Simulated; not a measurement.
The system is B2W.

```
W B
1.0
     3.02000    0.00000    0.00000
    -1.51000    2.61540    0.00000
     0.00000    0.00000    3.05000
W B
1 2
Direct
  0.00000 0.00000 0.00000
  0.66667 0.33333 0.50000
  0.33333 0.66667 0.50000
```

* Program: an electronic-structure code
* Task: relaxation of cell and atoms
* Functional: PBEsol
* Potentials or basis: built-in PAW
* Cutoff: 420 eV (not typed: the program's choice for these potentials)
* k mesh: 10 × 10 × 9
* Occupations: fermi-dirac, width 0.05 eV
* Spin: no spin polarisation
* Hubbard terms: W d U = 4 eV

At the start: volume 8.03 Å³/atom.

How do energy, volume and symmetry change on relaxing?

It ends after 13 steps and the volume is 8.83 Å³/atom (+9.9 %); space group P6/mmm (No. 191, to 0.05 Å).

The path:
| step | energy change (eV) | largest force (eV/Å) | volume (Å³) |
| --- | --- | --- | --- |
| 1 | 0.0000 | 0.0000 | 24.09 |
| 2 | -0.1982 | 0.0000 | 25.79 |
| 3 | -0.2221 | 0.0000 | 26.04 |
| 4 | -0.2583 | 0.0000 | 26.08 |
| 5 | -0.2724 | 0.0000 | 26.28 |
| 6 | -0.2786 | 0.0000 | 26.32 |
| 7 | -0.2827 | 0.0000 | 26.38 |
| 8 | -0.2830 | 0.0000 | 26.42 |
| 9 | -0.2830 | 0.0000 | 26.44 |
| 10 | -0.2948 | 0.0000 | 26.44 |
| 11 | -0.2950 | 0.0000 | 26.48 |
| 12 | -0.2950 | 0.0000 | 26.48 |
| 13 | -0.2950 | 0.0000 | 26.48 |

Final structure:
```xyz
3
Lattice="2.9439 0.0000 0.0000 -1.4720 2.5495 0.0000 0.0000 0.0000 3.5280" Properties=species:S:1:pos:R:3 pbc="T T T"
W     0.0000    0.0000    0.0000
B     1.4720    0.8498    1.7640
B     0.0000    1.6997    1.7640
```

Caveat: the plane-wave basis is chosen anew once the cell has moved, so the energies of steps on either side of that aren't comparable; U without spin polarisation on a metal has little footing; the PAW data sets come from PBE, with cores solved anew for the run's functional, which leaves a small shift of forces and pressure; the U is typed as a test and isn't derived for this compound.

Timing: the PBEsol+U cell relaxation behind this (3 atoms in its input) needed 19 s of wall time on 2 threads of Arm Neoverse V2, with a peak memory of 0.34 GiB. The command was `dft run input.yaml --threads 2 --pin off --max-ram 5632MiB --backend cpu --events-out ev --progress --plain --runs-dir out`. The host was shared, so the time is rough. The program was a development build.
